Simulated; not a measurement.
ThSO:

```xyz
6
Lattice="3.9630 0.0000 0.0000 0.0000 3.9630 0.0000 0.0000 0.0000 6.7460" Properties=species:S:1:pos:R:3 pbc="T T T"
Th    1.9815    0.0000    5.3968
Th    0.0000    1.9815    1.3492
S     1.9815    0.0000    2.3813
S     0.0000    1.9815    4.3647
O     1.9815    1.9815    0.0000
O     0.0000    0.0000    0.0000
```

Program: an electronic-structure code. Alike in all runs: no spin polarisation; cell as given. Hardware: 2 threads of Intel(R) Xeon(R) Platinum 8375C CPU @ 2.90GHz (Ice Lake), on a shared host.

Question: Order these runs on this cell by their wall time, lowest first.
A. task atomic charges; level exchange-only PBE; potentials or basis built-in PAW earlier set; k mesh 9 × 9 × 5; cutoff (eV) 930; smearing fixed; other keys kpoints.mp_grid.grid = 9 × 9 × 5
B. task single point; level PBE; potentials or basis built-in PAW; k mesh 7 × 7 × 4; cutoff (eV) 420; smearing fermi-dirac 0.05 eV
C. task band structure; level BLYP+D3(BJ); potentials or basis built-in PAW; k mesh 7 × 7 × 4; cutoff (eV) 420; smearing tetrahedron; points for each segment of the path 14

Answer: B (3.7 s), C (9.1 s), A (56 s).

Caveats: with tetrahedron occupations forces and stress needn't match the slope of the energy (some runs).
